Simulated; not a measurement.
Low-index surfaces of Ta2C, space group P-3m1 (No. 164). Relaxed bulk:

Space group P-3m1 (No. 164). a = 3.122 Å, b = 3.122 Å, c = 4.962 Å, α = 90.00°, β = 90.00°, γ = 120.00°
```csv
atom,site,symmetry,x,y,z
Ta,2d,3m.,0.3333,0.6667,0.2529
C,1a,-3m.,0.0000,0.0000,0.0000
```

Miller indices refer to the conventional cell, a = 3.122 Å, b = 3.122 Å, c = 4.962 Å, α = 90.00°, β = 90.00°, γ = 120.00°.

Theory: DFT PBE, scalar-relativistic, plane waves, PAW. Cutoff 420 eV, Γ-centred meshes, Gaussian smearing of 0.10 eV, no spin polarisation.

All atoms of each slab relax at the bulk's in-plane cell, with a dipole correction; γ is the mean of a slab's two faces. Bonds are neighbours within 10 % of the shortest distances in the bulk.

(1) Order these faces by relaxed surface energy, lowest first.
A. (012), ending in Ta (18 planes)
B. (001), ending in Ta (9 planes)

(2) What are the details?

(3) Which shape does a crystal take in vacuum at zero temperature, if only these faces and their equivalents are allowed (Wulff construction)?

Faces whose slabs rebuild by over 0.8 Å, distort in their middle or lose their symmetry through the k mesh, and polar cuts of insulators, are left out. Of the terminations computed for a plane the cheapest is shown.

The slabs are thin, so differences under about 0.05 J/m² or 0.1 eV aren't settled, and faces are 1×1 cells, without the reconstructions that some real ones have. Spin-orbit coupling is left out, which matters for the bands of heavy elements.

Answers

(1) B (2.90 J/m²), A (2.95 J/m²).

(2) 
| face | planes | thickness (Å) | area (Å²) | cut bonds per Å² | γ as cut (J/m²) | γ relaxed (J/m²) | work function, top (eV) |
| --- | --- | --- | --- | --- | --- | --- | --- |
| (001), ending in Ta | 9 | 12.4 | 8.44 | 0.000 | 2.92 | 2.90 | 4.82 |
| (012), ending in Ta | 18 | 9.8 | 22.91 | 0.087 | 3.14 | 2.95 | 3.73 |

(3) Shares of the surface area: (001) 6 %, (012) 94 %. Faces that weren't computed or are left out here could take a part.

The basal cut severs no Ta–C bonds, yet its surface energy is nearly that of (012). It passes between adjacent Ta layers, so the cost comes mainly from metallic Ta–Ta bonding, which the bond count leaves out. Ta2C is therefore layered in structure but not a van der Waals solid, and the zero in that column doesn't imply easy cleavage.

The (012) face does lose Ta–C bonds, but relaxation recovers much more energy there, from 3.14 to 2.95 J/m², probably because its undercoordinated atoms have more freedom to strengthen their remaining bonds. This leaves the two faces practically degenerate.

The dominance of (012) in the Wulff shape is thus no sign of greater stability: its six equivalents close into a rhombohedron, of which the basal pair only truncates two corners.

The work functions differ clearly, although both faces end in Ta. The lower value on (012) fits a more open, corrugated surface, where electron smoothing weakens the outward surface dipole, though the different placement of carbon below the surface may also contribute.

Wall times, where recorded: PBE single point (4 runs, 3 to 18 atoms), 2.1 to 32 s each; PBE cell relaxation (2 runs, 3 atoms), 7.9 to 26 s each; PBE relaxation (2 runs, 9 to 18 atoms), 76 s to 2.5 min each. They ran on 2 to 8 threads of Arm Neoverse V1. Launch command of the longest: `dft run input.yaml --threads 8 --pin off --max-ram 15360MiB --backend cpu --events-out ev --progress --plain --runs-dir out`. Each time covers all that its run computed. The hosts were shared with other jobs. The program was a development build.
